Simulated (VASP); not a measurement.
# InAs (P6_3mc) in VASP: notebook, part 2 of 2

VASP 6.6.1.

## 3. Band structure, PBE

Contents of INCAR:

```
  PREC = Accurate
  ENCUT = 550
  EDIFF = 1E-6
  ISMEAR = -1
  SIGMA = 0.05
  LREAL = False
  LASPH = True
  NELM = 60
  ALGO = Normal
  ISIF = 2
  LWAVE = False
  LCHARG = False
  GGA = PE
  NBANDS = 26
```

Contents of KPOINTS:

```
regular mesh
0
Gamma
  7 7 4
```

Contents of POSCAR:

```
InAs
1.0
    4.3113997005      0.0000000000      0.0000000000
   -2.1556998503      3.7337816665      0.0000000000
    0.0000000000      0.0000000000      7.0887855800
In As
2 2
Direct
    0.3333333333      0.6666666667      0.0005881400
    0.6666666667      0.3333333333      0.5005881400
    0.3333333333      0.6666666667      0.3749118600
    0.6666666667      0.3333333333      0.8749118600
```

Contents of KPOINTS_OPT:

```
path GMKGALHA,LM,KH
15
line-mode
reciprocal
 0.0000000000  0.0000000000  0.0000000000  G
 0.5000000000  0.0000000000  0.0000000000  M

 0.5000000000  0.0000000000  0.0000000000  M
 0.3333333333  0.3333333333  0.0000000000  K

 0.3333333333  0.3333333333  0.0000000000  K
 0.0000000000  0.0000000000  0.0000000000  G

 0.0000000000  0.0000000000  0.0000000000  G
 0.0000000000  0.0000000000  0.5000000000  A

 0.0000000000  0.0000000000  0.5000000000  A
 0.5000000000  0.0000000000  0.5000000000  L

 0.5000000000  0.0000000000  0.5000000000  L
 0.3333333333  0.3333333333  0.5000000000  H

 0.3333333333  0.3333333333  0.5000000000  H
 0.0000000000  0.0000000000  0.5000000000  A

 0.5000000000  0.0000000000  0.5000000000  L
 0.5000000000  0.0000000000  0.0000000000  M

 0.3333333333  0.3333333333  0.0000000000  K
 0.3333333333  0.3333333333  0.5000000000  H
```

Potentials or basis: VASP PAW PBE potentials, release 64 (In_d_GW, As_GW).

Launch:

```console
$ cat potpaw_PBE.64/In_d_GW/POTCAR potpaw_PBE.64/As_GW/POTCAR > POTCAR
$ mpirun -np 1 vasp_std > vasp.out
```

OUTCAR:

```text
PREC = Accurate
   ENCUT = 550
   EDIFF = 1E-6
   ISMEAR = -1
   LREAL = False
   LASPH = True
   NELM = 60
   ISIF = 2
   GGA = PE

 ion  position               nearest neighbor table
   1  0.333  0.667  0.001-   4 2.64   4 2.64   4 2.64   3 2.65
   2  0.667  0.333  0.501-   3 2.64   3 2.64   3 2.64   4 2.65
   3  0.333  0.667  0.375-   2 2.64   2 2.64   2 2.64   1 2.65
   4  0.667  0.333  0.875-   1 2.64   1 2.64   1 2.64   2 2.65

  LATTYP: Found a hexagonal cell.
 ALAT       =     4.3113997005
 C/A-ratio  =     1.6441958697

  Lattice vectors:

 A1 = (   4.3113997005,   0.0000000000,   0.0000000000)
 A2 = (  -2.1556998503,   3.7337816665,   0.0000000000)
 A3 = (   0.0000000000,   0.0000000000,   7.0887855800)

Analysis of symmetry for initial positions (statically):
=====================================================================
 Subroutine PRICEL returns:
 Original cell was already a primitive cell.

 Routine SETGRP: Setting up the symmetry group for a
 hexagonal supercell.

 Subroutine GETGRP returns: Found 12 space group operations
 (whereof  6 operations were pure point group operations)
 out of a pool of 24 trial point group operations.

The static configuration has the point symmetry C_3v.
 The point group associated with its full space group is C_6v.

Analysis of symmetry for dynamics (positions and initial velocities):
=====================================================================
 Subroutine PRICEL returns:
 Original cell was already a primitive cell.

 Routine SETGRP: Setting up the symmetry group for a
 hexagonal supercell.

 Subroutine GETGRP returns: Found 12 space group operations
 (whereof  6 operations were pure point group operations)
 out of a pool of 24 trial point group operations.

The dynamic configuration has the point symmetry C_3v.
 The point group associated with its full space group is C_6v.

 Subroutine INISYM returns: Found 12 space group operations
 (whereof  6 operations are pure point group operations),
 and found     1 'primitive' translations

----------------------------------------------------------------------------------------

                                     Primitive cell

  volume of cell :     114.1140

  direct lattice vectors                    reciprocal lattice vectors
     4.311399700  0.000000000  0.000000000     0.231943236  0.133912490  0.000000000
    -2.155699850  3.733781667  0.000000000     0.000000000  0.267824980  0.000000000
     0.000000000  0.000000000  7.088785580     0.000000000  0.000000000  0.141067887

  length of vectors
     4.311399700  4.311399701  7.088785580     0.267824980  0.267824980  0.141067887

  position of ions in fractional coordinates (direct lattice)
     0.333333333  0.666666667  0.000588140
     0.666666667  0.333333333  0.500588140
     0.333333333  0.666666667  0.374911860
     0.666666667  0.333333333  0.874911860

  ion indices of the primitive-cell ions
   primitive index   ion index
                 1           1
                 2           2
                 3           3
                 4           4

----------------------------------------------------------------------------------------

 KPOINTS: regular mesh

Automatic generation of k-mesh.
 Grid dimensions read from file:
 generate k-points for:    7    7    4

 Generating k-lattice:

  Cartesian coordinates                     Fractional coordinates (reciprocal lattice)
     0.033134748  0.019130356  0.000000000     0.142857143 -0.000000000  0.000000000
     0.000000000  0.038260711  0.000000000     0.000000000  0.142857143  0.000000000
     0.000000000  0.000000000  0.035266972     0.000000000  0.000000000  0.250000000

  Length of vectors
     0.038260711  0.038260711  0.035266972

  Shift w.r.t. Gamma in fractional coordinates (k-lattice)
     0.000000000  0.000000000  0.000000000

 Subroutine IBZKPT returns following result:
 ===========================================

 Found     24 irreducible k-points:

 Following reciprocal coordinates:
            Coordinates               Weight
  0.000000  0.000000  0.000000      1.000000
  0.142857 -0.000000  0.000000      6.000000
  0.285714 -0.000000  0.000000      6.000000
  0.428571  0.000000  0.000000      6.000000
  0.142857  0.142857  0.000000      6.000000
  0.285714  0.142857  0.000000     12.000000
[... 16 lines left out ...]
  0.428571  0.142857  0.500000      6.000000
  0.285714  0.285714  0.500000      6.000000
   k-points           NKPTS =     24   k-points in BZ     NKDIM =     24   number of bands    NBANDS=     26
   number of dos      NEDOS =    301   number of ions     NIONS =      4
   total plane-waves  NPLWV =  69984
   dimension x,y,z NGX =    36 NGY =   36 NGZ =   54
   dimension x,y,z NGXF=    72 NGYF=   72 NGZF=  108
   ions per type =               2   2
   NGX,Y,Z   is equivalent  to a cutoff of  13.88, 13.88, 12.66 a.u.
   NGXF,Y,Z  is equivalent  to a cutoff of  27.76, 27.76, 25.33 a.u.
 SYSTEM =  unknown system
   PREC   = accura    normal or accurate (medium, high low for compatibility)
   ISTART =      0    job   : 0-new  1-cont  2-samecut
   ICHARG =      2    charge: 1-file 2-atom 10-const
   ISPIN  =      1    spin polarized calculation?
   LNONCOLLINEAR =      F non collinear calculations
   LSORBIT =      F    spin-orbit coupling
   LASPH  =      T    aspherical Exc in radial PAW
   ENCUT  =  550.0 eV  40.42 Ry    6.36 a.u.   8.24  8.24 13.56*2*pi/ulx,y,z
   NELM   =     60;   NELMIN=  2; NELMDL= -5     # of ELM steps
   EDIFF  = 0.1E-05   stopping-criterion for ELM
   LREAL  =      F    real-space projection
   EDIFFG = 0.1E-04   stopping-criterion for IOM
   NSW    =      0    number of steps for IOM
   IBRION =     -1    ionic relax: 0-MD 1-quasi-New 2-CG
   NFREE  =      0    steps in history (QN), initial steepest desc. (CG)
   ISIF   =      2    stress and relaxation
   ISYM   =      2    0-nonsym 1-usesym 2-fastsym
   POTIM  = 0.5000    time-step for ionic-motion
   TEBEG  =    0.0;   TEEND  =   0.0 temperature during run
   PSTRESS=    0.0 pullay stress
   NELECT =      36.0000    total number of electrons
   NUPDOWN=      -1.0000    fix difference up-down
   EMIN   =  10.00;   EMAX   =-10.00  energy-range for DOS
   EFERMI =   0.00;   METHOD = LEGACY
   ISMEAR =    -1;   SIGMA  =   0.05  broadening in eV -4-tet -1-fermi 0-gaus
   EFERMI_NEDOS =   21; number of points for ismear=-14 and -15
   IALGO  =     38    algorithm
   IMIX   =      4    mixing-type and parameters
     AMIX     =   0.40;   BMIX     =  1.00
     AMIX_MAG =   1.60;   BMIX_MAG =  1.00
  volume/ion in A,a.u.               =      28.53       192.52
  Fermi-wavevector in a.u.,A,eV,Ry     =   1.114455  2.106015 16.898580  1.242011
  Thomas-Fermi vector in A             =   2.251050
   LORBIT       =      0    0 simple, 1 ext, 2 COOP (PROOUT), +10 PAW based schemes
   GGA     = PE    functional components
   LHFCALC =     F    Hartree Fock is set to
   AEXX    =    0.0000 exact exchange contribution
   IVDW    =     0    specifies the selected vdW correction
   LEPSILON=     F    determine dielectric tensor
   LRPA    =     F    only Hartree local field effects (RPA)
 non-spin polarized calculation
  energy-cutoff  :      550.00
  volume of cell :      114.11
 maximum number of plane-waves:      3369
 NGX is ok and might be reduce to    36
   NGX = 17   NGY = 17   NGZ = 27

 number of electron      35.9999997 magnetization

 Free energy of the ion-electron system (eV)
  ---------------------------------------------------
  ext. energy  EPLUGINS =         0.00000000
  ---------------------------------------------------
  free energy    TOTEN  =       -15.39696026 eV

  energy without entropy =      -15.39575373  energy(sigma->0) =      -15.39635699

 E-fermi :   3.2841     XC(G=0):  -8.9581

 val. band max:        3.2617326096   @ k =   0.0000   0.0000   0.0000
 cond. band min:       3.9282551621   @ k =   0.0000   0.0000   0.0000
 fundamental gap:      0.6665225525
 Fermi energy:         3.2840848627

 k-point     1 :       0.0000    0.0000    0.0000
  band No.  band energies     occupation
      1     -11.2431      2.00000
      2     -11.1355      2.00000
      3     -11.1315      2.00000
      4     -11.1315      2.00000
      5     -11.1138      2.00000
      6     -11.1138      2.00000
[... 685 lines left out ...]
     25       9.7146      0.00000
     26       9.7197      0.00000

------------------------ aborting loop because EDIFF is reached ----------------------------------------

  FORCE on cell =-STRESS in cart. coord.  units (eV):
  Direction    XX          YY          ZZ          XY          YZ          ZX
  --------------------------------------------------------------------------------------
  -------------------------------------------------------------------------------------
  Total        1.4245334      1.4245334      1.3732830     -0.0000000      0.0000000      0.0000000
  in kB       20.0006528     20.0006528     19.2810902     -0.0000000      0.0000000      0.0000000
  external PRESSURE =      19.7607986 kB  Pullay stress =       0.0000000 kB

 VOLUME and BASIS-vectors are now :
 -----------------------------------------------------------------------------
  energy-cutoff  :      550.00
  volume of cell :      114.11
      direct lattice vectors                 reciprocal lattice vectors
     4.311399700  0.000000000  0.000000000     0.231943236  0.133912490  0.000000000
    -2.155699850  3.733781667  0.000000000     0.000000000  0.267824980  0.000000000
     0.000000000  0.000000000  7.088785580     0.000000000  0.000000000  0.141067887

 POSITION                                       TOTAL-FORCE (eV/Angst)
 -----------------------------------------------------------------------------------
     -0.00000      2.48919      0.00417         0.000000     -0.000000      0.008672
      2.15570      1.24459      3.54856        -0.000000     -0.000000      0.008672
     -0.00000      2.48919      2.65767         0.000000     -0.000000     -0.008672
      2.15570      1.24459      6.20206        -0.000000      0.000000     -0.008672
 -----------------------------------------------------------------------------------
    total drift:                               -0.000000      0.000000      0.001100

  FREE ENERGIE OF THE ION-ELECTRON SYSTEM (eV)
  ---------------------------------------------------
  free  energy   TOTEN  =       -15.3969602577 eV

  energy  without entropy=      -15.3957537298  energy(sigma->0) =      -15.39635699
```

It took 4 min on 1 thread of Intel Xeon 6975P-C (Granite Rapids), shared host; peak memory 0.31 GiB.

What came out:

```
Free energy             : -15.3970 eV
Pressure                : 2.0 GPa
Largest force           : 0.009 eV/Å
Band gap along the path : none (metal or under the smearing width)
```

Forces in eV/Å, atoms in the order of the input:
```
In   0.000  0.000  0.009
In   0.000  0.000  0.009
As   0.000  0.000 -0.009
As   0.000  0.000 -0.009
```

Levels at the corners of the path, in eV from the Fermi level:
```tsv
point	band 14	band 15	band 16	band 17	band 18	band 19	band 20	band 21	band 22	band 23
Γ	-1.03	-1.03	-0.38	-0.12	-0.02	-0.02	0.64	3.72	3.72	4.01
M	-5.02	-3.38	-2.27	-1.91	-1.01	1.60	2.00	3.58	4.59	5.26
M	-5.02	-3.38	-2.27	-1.91	-1.01	1.60	2.00	3.58	4.59	5.26
K	-5.36	-3.72	-2.49	-2.49	-2.26	2.54	3.98	3.98	5.83	5.84
K	-5.36	-3.72	-2.49	-2.49	-2.26	2.54	3.98	3.98	5.83	5.84
Γ	-1.03	-1.03	-0.38	-0.12	-0.02	-0.02	0.64	3.72	3.72	4.01
Γ	-1.03	-1.03	-0.38	-0.12	-0.02	-0.02	0.64	3.72	3.72	4.01
A	-3.74	-0.58	-0.58	-0.58	-0.58	1.18	1.18	4.35	4.35	4.35
A	-3.74	-0.58	-0.58	-0.58	-0.58	1.18	1.18	4.35	4.35	4.35
L	-5.69	-1.83	-1.83	-1.73	-1.73	1.36	1.36	3.11	3.11	6.40
L	-5.69	-1.83	-1.83	-1.73	-1.73	1.36	1.36	3.11	3.11	6.40
H	-5.68	-3.12	-3.12	-1.45	-1.45	2.07	2.07	4.55	4.55	5.43
H	-5.68	-3.12	-3.12	-1.45	-1.45	2.07	2.07	4.55	4.55	5.43
A	-3.74	-0.58	-0.58	-0.58	-0.58	1.18	1.18	4.35	4.35	4.35
L	-5.69	-1.83	-1.83	-1.73	-1.73	1.36	1.36	3.11	3.11	6.40
M	-5.02	-3.38	-2.27	-1.91	-1.01	1.60	2.00	3.58	4.59	5.26
K	-5.36	-3.72	-2.49	-2.49	-2.26	2.54	3.98	3.98	5.83	5.83
H	-5.68	-3.12	-3.12	-1.45	-1.45	2.07	2.07	4.55	4.55	5.43
```

Caveat: spin-orbit coupling is left out, which moves the levels of the heavy elements; this crystal is a semiconductor, whose small gap the functional closes, so the metal is an error of the method.

## 4. The reference run

An earlier run on the cell as given: functional PBE; potentials or basis VASP PAW PBE potentials, release 64 (In_d, As); cutoff 520 eV; k mesh 7 × 7 × 4; occupations fermi-dirac, width 0.05 eV; no spin polarisation.

* Pressure: 2.0 GPa
* Largest force: 0.009 eV/Å
* Band gap on the k mesh: none (metal or under the smearing width)

## 5. The runs side by side

| task | potentials or basis | cutoff (eV) | pressure (GPa) | largest force (eV/Å) |
| --- | --- | --- | --- | --- |
| band structure | VASP PAW PBE potentials, release 64 (In_d_GW, As_GW) | 600 | - | - |
| band structure | VASP PAW PBE potentials, release 64 (In_d_GW, As_GW) | 550 | 2.0 | 0.01 |
| single point | VASP PAW PBE potentials, release 64 (In_d, As) | 520 | 2.0 | 0.01 |

Alike in all rows: level PBE; no spin polarisation; cell as given; k mesh 7 × 7 × 4; smearing fermi-dirac 0.05 eV.

Caveats: this crystal is a semiconductor, whose small gap the functional closes, so the metal is an error of the method; spin-orbit coupling is left out, which moves the levels of the heavy elements (some runs).

Absolute energies hang on the potentials; compare differences alone.
